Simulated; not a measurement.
# LuPt3: stress in a strained cell

LuPt3 is deformed so: zz strain of -2 %. What stress and forces result, by LAPW, PAW and all-electron datasets made for the crystal?

Method: DFT LDA, scalar-relativistic.

**1. The structure to begin with**

The structure is cubic, space group Pm-3m (No. 221). Conventional cell: a = 4.027 Å, b = 4.027 Å, c = 4.027 Å, α = 90.00°, β = 90.00°, γ = 90.00°. Lu (site symmetry m-3m) has 12 Pt at 2.85 Å in its first shell of neighbours. Pt (site symmetry 4/mmm) has 4 Lu at 2.85 Å and 8 Pt at 2.85 Å in its first shell of neighbours.

Coordinates:

```
Lu Pt
1.0
     4.02700    0.00000    0.00000
     0.00000    4.02700    0.00000
     0.00000    0.00000    4.02700
Lu Pt
1 3
Direct
  0.00000 0.00000 0.00000
  0.00000 0.50000 0.50000
  0.50000 0.00000 0.50000
  0.50000 0.50000 0.00000
```

Atoms are numbered in the order of the input: Lu1, Pt2, Pt3, Pt4.

**2. After the deformation**

Space group Pm-3m before, P4/mmm after.

**3. All-electron LAPW**

input.yaml reads:

```yaml
crystal:
  lattice:
    - [4.027, 0.0, 0.0]
    - [0.0, 4.027, 0.0]
    - [0.0, 0.0, 3.94646]
  atoms:
    - { symbol: Lu, position: [0.0, 0.0, 0.0] }
    - { symbol: Pt, position: [0.0, 0.5, 0.5] }
    - { symbol: Pt, position: [0.5, 0.0, 0.5] }
    - { symbol: Pt, position: [0.5, 0.5, 0.0] }
kpoints:
  mp_grid: { grid: [8, 8, 8] }
  band_path:
    path:
      - [0.0, 0.0, 0.0]
      - [0.0, 0.5, 0.0]
      - [0.5, 0.5, 0.0]
      - [0.0, 0.0, 0.0]
      - [0.0, 0.0, 0.5]
      - [0.0, 0.5, 0.5]
      - [0.5, 0.5, 0.5]
      - [0.0, 0.0, 0.5]
      - [0.0, 0.5, 0.0]
    npoints: 5
scf:
  occupations: { method: fermi_dirac, width: 0.03 }
hamiltonian:
  xc: lda
  pseudopotentials: { kind: all_electron, lapw: { basis_error: 0.001 } }
output:
  forces: true
  stress: true
  eigenvalues: true
```

Command:

```console
dft run input.yaml --threads 1 --pin off --max-ram 4096MiB --backend cpu --events-out ev --progress --plain --runs-dir out
```

Output, shortened:

```text
LAPW: plane waves up to 8.461 Å⁻¹, error target 1.0e-3 eV per atom; small_component_spin mean_spin; Lu in spheres of 1.438 Å, 41 of its electrons in bands, Dirac shells []; Pt in spheres of 1.381 Å, 42 of its electrons in bands, Dirac shells []
[...]
Pseudopotentials: kind: all_electron
Pseudopotential: Lu, LAPW, valence charge 41, Koelling and Harmon's equation, gaussian nucleus
Pseudopotential: Pt, LAPW, valence charge 42, Koelling and Harmon's equation, gaussian nucleus
Functional definition: SPW92
[...]
Crystal: 4 atoms, lattice volume = 63.999 Å³
Basis set: ecut = 272.75513926582096 eV, 667 PW (Γ), exchange–correlation at level 2
Bands: 101, of which v1, the nominal top of the filled ones, is band 84 counted from 1 (83 counted from 0)
Symmetry: 16 space group operations
Space group: P4/mmm (ITA 123), of the structure as read, at distance tolerance 4.0e-5 Å
k-points: 75 of 512
[...]
SCF iter   1: F=—  HF=-1898048.768091 eV  |F-HF|=—  |Δ(HF+E_count)|=         —  Δρ=4.59e-2  dr2=2.02e0  ethr=1.21e-3  ⟨swp⟩=2.0  Hψ=45687  notcnv=0
[...]
the basis was enlarged: its passes take 1.3 MiB over the memory plan, 1 of 1 planned eigensolver slots
[...]
SCF iter  13: F=-1898046.529020 eV  HF=-1898046.529020 eV  |F-HF|=5.52e-8  |Δ(HF+E_count)|=   3.47e-8  Δρ=7.77e-6  dr2=7.82e-8  ethr=1.14e-10  ⟨swp⟩=2.0  Hψ=22180  notcnv=0
[...]
NSCF: frozen V_eff on 41 k-points
SCF converged after 13 iterations
Free energy (F): -1898046.529020 eV
[...]
E sigma→0 (E₀):  -1898046.523053 eV
Entropy (-TS):   -0.011934 eV (-2.983 meV/atom)
Fermi energy:    26.740433 eV
[...]
--- Forces (eV/Å), atoms counted from 1 ---
  atom   1  Lu    -0.00000000    -0.00000000     0.00000000
  atom   2  Pt     0.00000000     0.00000000     0.00000000
  atom   3  Pt    -0.00000000     0.00000000     0.00000000
  atom   4  Pt    -0.00000000     0.00000000     0.00000000
[...]
--- Stress (GPa, compression-positive) ---
       -1.921799       0.000000       0.000000
        0.000000      -1.921799       0.000000
        0.000000       0.000000       0.389296
  P = ⅓ Tr σ = -1.1514 GPa (-11.514 kbar)
--- Band table (eV; the first three rows and the last of 75) ---
[...]
```

Run time: 4.5 min. Hardware: 1 thread of Arm Neoverse V2, shared host; peak memory 1.2 GiB.

Result: pressure -1.15 GPa; no gap.

**4. PAW on the default files**

input.yaml reads:

```yaml
crystal:
  lattice:
    - [4.027, 0.0, 0.0]
    - [0.0, 4.027, 0.0]
    - [0.0, 0.0, 3.94646]
  atoms:
    - { symbol: Lu, position: [0.0, 0.0, 0.0] }
    - { symbol: Pt, position: [0.0, 0.5, 0.5] }
    - { symbol: Pt, position: [0.5, 0.0, 0.5] }
    - { symbol: Pt, position: [0.5, 0.5, 0.0] }
kpoints:
  mp_grid: { grid: [8, 8, 8] }
scf:
  occupations: { method: fermi_dirac, width: 0.03 }
hamiltonian:
  xc: lda
  pseudopotentials: { kind: paw }
output:
  forces: true
  stress: true
  eigenvalues: true
  efg: { contact_densities: true }
```

Command:

```console
dft run input.yaml --threads 1 --pin off --max-ram 4096MiB --backend cpu --events-out ev --progress --plain --runs-dir out
```

Output, shortened:

```text
Lu, Pt: output.efg is read without spin–orbit coupling, which moves field gradients at and beside such atoms by some per cent and up to a factor of two; PAW files take it under magnetization.noncollinear and magnetization.spin_orbit
[...]
Pseudopotentials: kind: paw
Pseudopotential: Lu, paw, valence charge 25, recommended cutoff 420 eV (normal)
Pseudopotential: Pt, paw, valence charge 18, recommended cutoff 420 eV (normal)
Functional definition: SPW92
[...]
Crystal: 4 atoms, lattice volume = 63.999 Å³
Basis set: ecut = 420 eV, 1253 PW (Γ)
Bands: 48, of which v1, the nominal top of the filled ones, is band 40 counted from 1 (39 counted from 0)
Symmetry: 16 space group operations
Space group: P4/mmm (ITA 123), of the structure as read, at distance tolerance 4.0e-5 Å
k-points: 75 of 512
[...]
--- Stress (GPa, compression-positive) ---
       -1.931061       0.000000       0.000000
        0.000000      -1.931061       0.000000
        0.000000       0.000000       0.370752
  P = ⅓ Tr σ = -1.1638 GPa (-11.638 kbar)
--- PAW observables at the nuclei: V_zz in 10²¹ V/m², potentials from the cell's mean, atoms counted from 1 ---
  atom   1  Lu V_zz =    +0.337625   η = 0.0000   by run symmetry: allowed
            electrostatic potential = -13882.873548 V   contact ρ = 6938665.390468 e/Å³
  atom   2  Pt V_zz =    -6.803622   η = 0.0397   by run symmetry: allowed
            electrostatic potential = -16127.775343 V   contact ρ = 12038638.176553 e/Å³
  atom   3  Pt V_zz =    -6.803622   η = 0.0397   by run symmetry: allowed
            electrostatic potential = -16127.775343 V   contact ρ = 12038638.176553 e/Å³
  atom   4  Pt V_zz =    -4.958436   η = 0.0000   by run symmetry: allowed
            electrostatic potential = -16127.774389 V   contact ρ = 12038634.848013 e/Å³
--- Band table (eV; the first three rows and the last of 75) ---
[...]
```

Wall time 18 s (1 thread of Arm Neoverse V2, shared host); peak memory 0.51 GiB.

This run gives: pressure -1.16 GPa; no gap; Vzz Lu1 0.34 (η = 0.00), Pt2 -6.80 (η = 0.04), Pt4 -4.96 (η = 0.00) (10²¹ V/m²).

**5. All-electron PAW on datasets made for the crystal**

input.yaml: that of step 4 with these lines changed.

```diff
@@ -16,3 +16,3 @@
   xc: lda
-  pseudopotentials: { kind: paw }
+  pseudopotentials: { kind: all_electron, datasets: crystal }
 output:
```

Command:

```console
dft run input.yaml --threads 1 --pin off --max-ram 4096MiB --backend cpu --events-out ev --progress --plain --runs-dir out
```

Output, shortened:

```text
[...]
Lu, Pt: output.efg is read without spin–orbit coupling, which moves field gradients at and beside such atoms by some per cent and up to a factor of two; PAW files take it under magnetization.noncollinear and magnetization.spin_orbit
[...]
Pseudopotentials: kind: all_electron
Pseudopotential: Lu, paw, valence charge 25, recommended cutoff 340 eV (normal), Koelling and Harmon's equation, gaussian nucleus
Pseudopotential: Pt, paw, valence charge 18, recommended cutoff 340 eV (normal), Koelling and Harmon's equation, gaussian nucleus
Functional definition: SPW92
[...]
Crystal: 4 atoms, lattice volume = 63.999 Å³
Basis set: ecut = 340 eV, 907 PW (Γ)
Bands: 48, of which v1, the nominal top of the filled ones, is band 40 counted from 1 (39 counted from 0)
Symmetry: 16 space group operations
Space group: P4/mmm (ITA 123), of the structure as read, at distance tolerance 4.0e-5 Å
[...]
--- Stress (GPa, compression-positive) ---
       -1.920692       0.000000       0.000000
        0.000000      -1.920692       0.000000
        0.000000       0.000000       0.391420
  P = ⅓ Tr σ = -1.1500 GPa (-11.500 kbar)
--- PAW observables at the nuclei: V_zz in 10²¹ V/m², potentials from the cell's mean, atoms counted from 1 ---
  atom   1  Lu V_zz =    +0.310881   η = 0.0000   by run symmetry: allowed
            electrostatic potential = -13877.049205 V   contact ρ = 6935415.856671 e/Å³
  atom   2  Pt V_zz =    -6.817013   η = 0.0465   by run symmetry: allowed
            electrostatic potential = -16121.342021 V   contact ρ = 12031277.180216 e/Å³
  atom   3  Pt V_zz =    -6.817013   η = 0.0465   by run symmetry: allowed
            electrostatic potential = -16121.342021 V   contact ρ = 12031277.180206 e/Å³
  atom   4  Pt V_zz =    -4.949204   η = 0.0000   by run symmetry: allowed
            electrostatic potential = -16121.345250 V   contact ρ = 12031273.873799 e/Å³
--- Band table (eV; the first three rows and the last of 75) ---
[...]
```

It took 65 s on 1 thread of Arm Neoverse V2, shared host; peak memory 1.1 GiB.

In short: pressure -1.15 GPa; no gap; Vzz Lu1 0.31 (η = 0.00), Pt2 -6.82 (η = 0.05), Pt4 -4.95 (η = 0.00) (10²¹ V/m²).

**6. Side by side**

Stress (GPa, compression positive):

| method | xx | yy | zz | yz | xz | xy |
| --- | --- | --- | --- | --- | --- | --- |
| LAPW | -1.92 | -1.92 | 0.39 | 0.00 | 0.00 | 0.00 |
| PAW | -1.93 | -1.93 | 0.37 | 0.00 | 0.00 | 0.00 |
| crystal datasets | -1.92 | -1.92 | 0.39 | 0.00 | 0.00 | 0.00 |

```
          method  pressure (GPa)  Vzz Lu1 (10²¹ V/m²)  Vzz Pt2 (10²¹ V/m²)  Vzz Pt4 (10²¹ V/m²)  SCF cycles, by the record's count
            LAPW           -1.15                    –                    –                    –                                 13
             PAW           -1.16                 0.34                -6.80                -4.96                                  8
crystal datasets           -1.15                 0.31                -6.82                -4.95                                 14
```

**7. Results**

```
                                 quantity                                              value
                                 pressure  LAPW -1.15, PAW -1.16, crystal datasets -1.15 GPa
largest shear or deviatoric stress (LAPW)                                           1.54 GPa
```

What this shows: The largest part of the stress beyond the pressure is 1.54 GPa in size, in the zz component; the atoms are carried along and not relaxed. No run of the undeformed cell stands beside it, so pressure and stress hold what the given cell had before the change, as far as its symmetry allows. PAW: stress within 0.02 GPa of LAPW. Crystal datasets: stress within 0.01 GPa of LAPW. Spin-orbit coupling is left out, though the cell holds Pt; in elements this heavy it can shift bands and gaps by tenths of an eV.
